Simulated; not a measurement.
# GeAs: response to strain

Aim: deform GeAs (z strained by -1 % at fixed volume) and compute stress, forces and field gradients with LAPW, PAW and all-electron datasets made for the crystal.

Program: an electronic-structure code. Level of theory: DFT PBE, scalar-relativistic. These are calculated values, not measurements.

2 further runs of the same task are left out: 2 that didn't finish. Runs told in other sessions of the task aren't counted.

## 1. Starting point

The structure is tetragonal, space group I4mm (No. 107). Conventional cell: a = 3.715 Å, b = 3.715 Å, c = 5.832 Å, α = 90.00°, β = 90.00°, γ = 90.00°. Ge (site symmetry 4mm) is surrounded by 5 As at 2.41 to 2.67 Å. As (site symmetry 4mm) has 5 Ge at 2.41 to 2.67 Å in its first shell of neighbours.

Structure file:

```xyz
2
Lattice="-1.8575 1.8575 2.9160 1.8575 -1.8575 2.9160 1.8575 1.8575 -2.9160" Properties=species:S:1:pos:R:3 pbc="T T T"
Ge    0.0000    0.0000    0.0000
As    0.0000    0.0000    2.4144
```

Atoms are numbered in the order of the input: Ge1, As2.

## 2. After the deformation

Space group I4mm before, I4mm after.

## 3. LAPW, all electrons

input.yaml reads:

```yaml
crystal:
  lattice:
    - [-1.8668577419, 1.8668577419, 2.88684]
    - [1.8668577419, -1.8668577419, 2.88684]
    - [1.8668577419, 1.8668577419, -2.88684]
  atoms:
    - { symbol: Ge, position: [0.0, 0.0, 0.0] }
    - { symbol: As, position: [0.414, 0.414, 0.0] }
kpoints:
  mp_grid: { grid: [14, 14, 14] }
scf:
  occupations: { method: fermi_dirac, width: 0.05 }
hamiltonian:
  xc: pbe
  pseudopotentials: { kind: all_electron, lapw: { basis_error: 0.0005 } }
output:
  forces: true
  stress: true
  eigenvalues: true
```

Command:

```
$ dft run input.yaml --threads 1 --pin off --max-ram 2048MiB --backend cpu --events-out ev --progress --plain --runs-dir out
```

The log of the run:

```text
LAPW: plane waves up to 9.717 Å⁻¹, error target 5.0e-4 eV per atom; small_component_spin mean_spin; Ge in spheres of 1.200 Å, 22 of its electrons in bands, Dirac shells []; As in spheres of 1.190 Å, 23 of its electrons in bands, Dirac shells []
Engine: dft
Pseudopotentials: kind: all_electron
Pseudopotential: Ge, LAPW, valence charge 22, Koelling and Harmon's equation, gaussian nucleus
Pseudopotential: As, LAPW, valence charge 23, Koelling and Harmon's equation, gaussian nucleus
Functional definition: PBE
  parameter kappa = 0.804
  parameter beta = 0.06672455060314922
  exchange = pbe_x(kappa = kappa, mu = beta*pi^2/3)
  correlation = pbe_c(beta = beta)
Crystal: 2 atoms, lattice volume = 40.244 Å³
Basis set: ecut = 359.7170238081937 eV, 609 PW (Γ), FFT grids on a1+a3, a2+a3, a3, exchange–correlation at level 2
Bands: 27, of which v1, the nominal top of the filled ones, is band 23 counted from 1 (22 counted from 0)
Symmetry: 8 space group operations
Space group: I4mm (ITA 107), of the structure as read, at distance tolerance 3.4e-5 Å
k-points: 244 of 2744 (time reversal used)
Non-local potential: Ge, projectors of the file, none
Non-local potential: As, projectors of the file, none
Initial density: superposition of atomic densities (chi_scale 0.1, normalization cell, long waves kept (reshape's long-wave potential 0.00 eV rms))
Initial wavefunctions: plane waves of lowest kinetic energy (no species holds an atomic orbital)
Functional: x = pbe(κ = 0.804, μ = 0.2195149727645171), c = pbe(β = 0.06672455060314922)
iter 1 solved again at ethr=3.87e-4 eV; its pass at ethr=1.00e-1 eV (dr2=1.74e-1 eV) is discarded
SCF iter   1: F=—  HF=-118640.089917 eV  |F-HF|=—  |Δ(HF+E_count)|=         —  Δρ=2.15e-2  dr2=1.76e-1  ethr=3.87e-4  ⟨swp⟩=2.8  Hψ=40902  notcnv=0
preconditioner: auto → Kerker (q_TF=auto, 2.780 Å⁻¹)  [metal: Δε(μ)=0.022 eV  Ē_g=20.386 eV  σ=0.050 eV  W_gap=0.11  n_scr=14 (ndim 8)  ℏωp=25.5 eV  f_vac=0.000  D(μ)=0.56/eV (n_scr^D=0)]
SCF iter   2: F=—  HF=-118640.071183 eV  |F-HF|=—  |Δ(HF+E_count)|=   1.87e-2  Δρ=1.44e-2  dr2=8.50e-2  ethr=3.87e-4  ⟨swp⟩=2.0  Hψ=19406  notcnv=0
SCF iter   3: F=—  HF=-118640.071099 eV  |F-HF|=—  |Δ(HF+E_count)|=   8.43e-5  Δρ=5.34e-3  dr2=1.48e-2  ethr=1.89e-4  ⟨swp⟩=2.0  Hψ=19102  notcnv=0
SCF iter   4: F=—  HF=-118640.064995 eV  |F-HF|=—  |Δ(HF+E_count)|=   6.10e-3  Δρ=2.27e-3  dr2=3.36e-3  ethr=3.29e-5  ⟨swp⟩=2.0  Hψ=18472  notcnv=0
SCF iter   5: F=—  HF=-118640.065021 eV  |F-HF|=—  |Δ(HF+E_count)|=         —  Δρ=8.24e-4  dr2=4.31e-4  ethr=7.47e-6  ⟨swp⟩=2.0  Hψ=18532  notcnv=0
the basis was enlarged: its passes take 150.2 KiB over the memory plan, 1 of 1 planned eigensolver slots
SCF iter   6: F=—  HF=-118640.064970 eV  |F-HF|=—  |Δ(HF+E_count)|=   5.15e-5  Δρ=5.30e-4  dr2=1.42e-4  ethr=9.58e-7  ⟨swp⟩=2.0  Hψ=18453  notcnv=0
SCF iter   7: F=—  HF=-118640.065024 eV  |F-HF|=—  |Δ(HF+E_count)|=   5.45e-5  Δρ=1.75e-4  dr2=1.58e-5  ethr=3.16e-7  ⟨swp⟩=3.0  Hψ=19336  notcnv=0
iter 8 solved again at ethr=1.64e-9 eV; its pass at ethr=3.51e-8 eV (dr2=7.39e-7 eV) is discarded
SCF iter   8: F=—  HF=-118640.065032 eV  |F-HF|=—  |Δ(HF+E_count)|=   7.78e-6  Δρ=3.57e-5  dr2=7.39e-7  ethr=1.64e-9  ⟨swp⟩=2.0  Hψ=33115  notcnv=0
SCF iter   9: F=-118640.065032 eV  HF=-118640.065032 eV  |F-HF|=8.88e-10  |Δ(HF+E_count)|=   6.33e-8  Δρ=1.41e-5  dr2=8.43e-8  ethr=1.64e-9  ⟨swp⟩=3.0  Hψ=19173  notcnv=0
SCF 1 converged in 9 iterations: F = -118640.065032 eV  dr2 = 8.43e-8
SCF converged after 9 iterations
Free energy (F): -118640.065032 eV
Harris-Foulkes:  -118640.065032 eV  (|F-HF|=8.88e-10)
Internal energy: -118640.060312 eV  (E = F + TS)
E sigma→0 (E₀):  -118640.062672 eV
Entropy (-TS):   -0.004720 eV (-2.360 meV/atom)
Fermi energy:    11.709917 eV
--- Per-component energies (eV) ---
  E_band       = -2261.717744
  E_kinetic    = 121212.741073
  E_xc         = -4452.524040
  E_electrostatic = -235400.277345  (all electrons and nuclei)
  E_smearing   = -0.004720  (= −TS)
  E_closure    = 0.000000  (closes the sum)
  E_atoms      = -118631.058831  (free atoms, spherical and without spin; not in F)
  Σ components = -118640.065032   (vs F -118640.065032, Δ=0.00e0)
  Basis errors (estimates in eV, not in F): energy 2.3e-4 per atom: plane waves 2.1e-4 (1.2e-4 summed), levels above the bands 2.2e-66, relativity 2.6e-8, radial functions 2.2e-5, core shells 8.3e-11; eigenvalues (radial functions only) 4.9e-7; not estimated: angular momenta, meshes, grids; target (lapw.basis_error) 5.0e-4; muffin-tin radii Ge 1.200 Å, As 1.190 Å
--- Forces (eV/Å), atoms counted from 1 ---
  atom   1  Ge    -0.00000000    -0.00000000    -0.89548116
  atom   2  As     0.00000000     0.00000000     0.89547860
  max |Σ_I F_I| component: 2.56e-6 eV/Å
--- Stress (GPa, compression-positive) ---
        0.053034       0.000000      -0.000000
        0.000000       0.053034       0.000000
       -0.000000       0.000000      11.010398
  P = ⅓ Tr σ = 3.7055 GPa (37.055 kbar)
--- Band table (eV; the first three rows and the last of 244) ---
  k-point 0: bands = ["-173.4961", "-152.0234", "-116.8777", "-116.8777", "-116.8504", "-99.1636", "-99.1636", "-99.1342", "-23.9196", "-23.9172", "-23.9034", "-23.8987", "-23.8987", "-12.9262", "-12.9249", "-12.9185", "-12.9043", "-12.9043", "-2.2865", "9.2211", "10.7459", "10.8672", "10.8672", "16.0011", "16.0011", "16.0986", "17.9018"]
  k-point 1: bands = ["-173.4961", "-152.0234", "-116.8777", "-116.8777", "-116.8504", "-99.1636", "-99.1636", "-99.1342", "-23.9196", "-23.9169", "-23.9033", "-23.8987", "-23.8986", "-12.9269", "-12.9242", "-12.9184", "-12.9045", "-12.9038", "-2.1901", "8.4544", "10.5119", "10.6362", "11.8384", "15.6717", "15.8182", "16.2336", "18.3428"]
  k-point 2: bands = ["-173.4961", "-152.0234", "-116.8777", "-116.8777", "-116.8504", "-99.1636", "-99.1636", "-99.1342", "-23.9197", "-23.9163", "-23.9031", "-23.8989", "-23.8983", "-12.9289", "-12.9221", "-12.9178", "-12.9052", "-12.9026", "-1.9033", "7.3895", "9.9565", "10.0832", "13.3383", "14.5298", "15.3668", "16.4930", "19.1032"]
  k-point 243: bands = ["-173.4961", "-152.0234", "-116.8777", "-116.8777", "-116.8504", "-99.1636", "-99.1636", "-99.1342", "-23.9187", "-23.9179", "-23.9041", "-23.8963", "-23.8963", "-12.9320", "-12.9280", "-12.9233", "-12.8949", "-12.8949", "0.4519", "3.4469", "8.1807", "8.6483", "8.6483", "14.9312", "20.1050", "20.1050", "21.7507"]
```

It took 2.4 min on 1 thread of AMD EPYC 7R43 (Zen 3), shared host; peak memory 0.84 GiB.

Read from it: pressure 3.71 GPa; no gap; largest force 0.895 eV/Å.

## 4. Frozen-core PAW

input.yaml, as its differences from that of step 3:

```diff
@@ -14,3 +14,3 @@
   xc: pbe
-  pseudopotentials: { kind: all_electron, lapw: { basis_error: 0.0005 } }
+  pseudopotentials: { kind: paw }
 output:
@@ -19 +19,2 @@
   eigenvalues: true
+  efg: { contact_densities: true }
```

Command:

```
$ dft run input.yaml --threads 1 --pin off --max-ram 2048MiB --backend cpu --events-out ev --progress --plain --runs-dir out
```

The log of the run:

```text
Engine: dft
Pseudopotentials: kind: paw
Pseudopotential: Ge, paw, valence charge 14, recommended cutoff 420 eV (normal)
Pseudopotential: As, paw, valence charge 15, recommended cutoff 420 eV (normal)
Functional definition: PBE
  parameter kappa = 0.804
  parameter beta = 0.06672455060314922
  exchange = pbe_x(kappa = kappa, mu = beta*pi^2/3)
  correlation = pbe_c(beta = beta)
Crystal: 2 atoms, lattice volume = 40.244 Å³
Basis set: ecut = 420 eV, 797 PW (Γ), exchange–correlation on 54×54×54 points (8 copies of the dense FFT grid, shifted against one another)
Bands: 19, of which v1, the nominal top of the filled ones, is band 15 counted from 1 (14 counted from 0)
Symmetry: 8 space group operations
Space group: I4mm (ITA 107), of the structure as read, at distance tolerance 3.4e-5 Å
k-points: 244 of 2744 (time reversal used)
Non-local potential: Ge, projectors of the file, l = 0: 2, l = 1: 2, l = 2: 3, l = 3: 1
Non-local potential: As, projectors of the file, l = 0: 2, l = 1: 2, l = 2: 3, l = 3: 1
PAW form: soft (Blöchl's): semilocal exchange-correlation on the pseudo side does not see the compensation charge
PAW one-centre angular grid: Ge, 590 points (default); XC on 64 Gauss nodes
PAW one-centre angular grid: As, 590 points (default); XC on 64 Gauss nodes
Initial density: superposition of atomic densities (neutral atoms: chi_scale 0, normalization atom), corrected by the library's trained network
Initial wavefunctions: pseudopotential atomic-orbital guess
Functional: x = pbe(κ = 0.804, μ = 0.2195149727645171), c = pbe(β = 0.06672455060314922)
SCF iter   1: F=—  HF=-9150.950956 eV  |F-HF|=—  |Δ(HF+E_count)|=         —  Δρ=1.19e-3  dr2=4.39e-4  ethr=1.77e-3  ⟨swp⟩=5.8  Hψ=22188  notcnv=0
preconditioner: auto → Kerker (q_TF=auto, 2.583 Å⁻¹)  [metal: Δε(μ)=0.021 eV  Ē_g=20.631 eV  σ=0.050 eV  W_gap=0.10  n_scr=14 (ndim 8)  ℏωp=25.5 eV  f_vac=0.000  D(μ)=0.57/eV (n_scr^D=0)]
SCF iter   2: F=—  HF=-9150.950671 eV  |F-HF|=—  |Δ(HF+E_count)|=   2.85e-4  Δρ=7.67e-4  dr2=2.04e-4  ethr=1.51e-6  ⟨swp⟩=2.0  Hψ=7978  notcnv=0
SCF iter   3: F=—  HF=-9150.950760 eV  |F-HF|=—  |Δ(HF+E_count)|=   8.83e-5  Δρ=3.55e-4  dr2=4.80e-5  ethr=7.05e-7  ⟨swp⟩=2.0  Hψ=6946  notcnv=0
SCF iter   4: F=—  HF=-9150.950773 eV  |F-HF|=—  |Δ(HF+E_count)|=   1.37e-5  Δρ=1.60e-4  dr2=5.91e-6  ethr=1.65e-7  ⟨swp⟩=2.0  Hψ=5745  notcnv=0
SCF iter   5: F=—  HF=-9150.950771 eV  |F-HF|=—  |Δ(HF+E_count)|=   2.39e-6  Δρ=3.72e-5  dr2=6.43e-7  ethr=2.04e-8  ⟨swp⟩=2.0  Hψ=6925  notcnv=0
SCF iter   6: F=-9150.950771 eV  HF=-9150.950772 eV  |F-HF|=7.69e-8  |Δ(HF+E_count)|=   4.93e-7  Δρ=1.22e-5  dr2=4.16e-8  ethr=3.45e-10  ⟨swp⟩=2.8  Hψ=18038  notcnv=0
SCF 1 converged in 6 iterations: F = -9150.950771 eV  dr2 = 4.16e-8
SCF converged after 6 iterations
Free energy (F): -9150.950771 eV
Harris-Foulkes:  -9150.950772 eV  (|F-HF|=7.69e-8)
Internal energy: -9150.946047 eV  (E = F + TS)
E sigma→0 (E₀):  -9150.948409 eV
Entropy (-TS):   -0.004725 eV (-2.362 meV/atom)
Fermi energy:    10.571320 eV
--- Per-component energies (eV) ---
  E_band       = -347.308513
  E_kinetic    = 214.292493
  E_local      = -3862.744183  (includes V_loc(G=0)·N_el)
  E_nonlocal   = -253.610241
  E_hartree    = 1888.174731
  E_xc         = -155.127586
  E_vxc        = -144.283060  (∫ρ·V_xc dr)
  E_paw        = -3853.167396  (= ΣΔE_a)
  E_vpaw       = -77.326055  (= ΣTr[D̂ρ^β])
  E_aug_tail   = 0.000302  (compensation charges beyond the density's cutoff)
  E_ewald      = -3128.764167
  E_smearing   = -0.004725  (= −TS)
  E_closure    = 0.000000  (closes the sum)
  Σ components = -9150.950771   (vs F -9150.950771, Δ=0.00e0)
--- Forces (eV/Å), atoms counted from 1 ---
  atom   1  Ge    -0.00000000     0.00000000    -0.89735110
  atom   2  As     0.00000000     0.00000000     0.89734028
  max |Σ_I F_I| component: 1.08e-5 eV/Å
--- Stress (GPa, compression-positive) ---
        0.033727       0.000000      -0.000000
        0.000000       0.033727      -0.000000
       -0.000000      -0.000000      11.013308
  P = ⅓ Tr σ = 3.6936 GPa (36.936 kbar)
--- PAW observables at the nuclei: V_zz in 10²¹ V/m², potentials from the cell's mean, atoms counted from 1 ---
  atom   1  Ge V_zz =    -7.378856   η = 0.0000   by run symmetry: allowed
            electrostatic potential = -4323.303787 V   contact ρ = 210272.417183 e/Å³
  atom   2  As V_zz =    -7.180995   η = 0.0000   by run symmetry: allowed
            electrostatic potential = -4516.398562 V   contact ρ = 235509.567909 e/Å³
--- Band table (eV; the first three rows and the last of 244) ---
  k-point 0: bands = ["-25.0479", "-25.0452", "-25.0295", "-25.0251", "-25.0251", "-14.0518", "-14.0501", "-14.0425", "-14.0282", "-14.0282", "-3.4267", "8.0809", "9.6079", "9.7279", "9.7279", "14.8616", "14.8616", "14.9586", "16.7642"]
  k-point 1: bands = ["-25.0480", "-25.0450", "-25.0294", "-25.0251", "-25.0250", "-14.0525", "-14.0493", "-14.0424", "-14.0285", "-14.0278", "-3.3302", "7.3147", "9.3740", "9.4970", "10.6986", "14.5321", "14.6788", "15.0938", "17.2049"]
  k-point 2: bands = ["-25.0481", "-25.0444", "-25.0292", "-25.0253", "-25.0247", "-14.0546", "-14.0473", "-14.0419", "-14.0292", "-14.0265", "-3.0433", "6.2502", "8.8184", "8.9443", "12.1982", "13.3907", "14.2276", "15.3533", "17.9664"]
  k-point 243: bands = ["-25.0471", "-25.0459", "-25.0301", "-25.0226", "-25.0226", "-14.0561", "-14.0531", "-14.0490", "-14.0188", "-14.0188", "-0.6864", "2.3077", "7.0430", "7.5089", "7.5089", "13.7940", "18.9645", "18.9645", "20.6115"]
```

It took 14 s on 1 thread of AMD EPYC 7R43 (Zen 3), shared host; peak memory 0.58 GiB.

In short: pressure 3.69 GPa; no gap; largest force 0.897 eV/Å; Vzz Ge1 -7.38 (η = 0.00), As2 -7.18 (η = 0.00) (10²¹ V/m²).

[end of part 1 of 2]
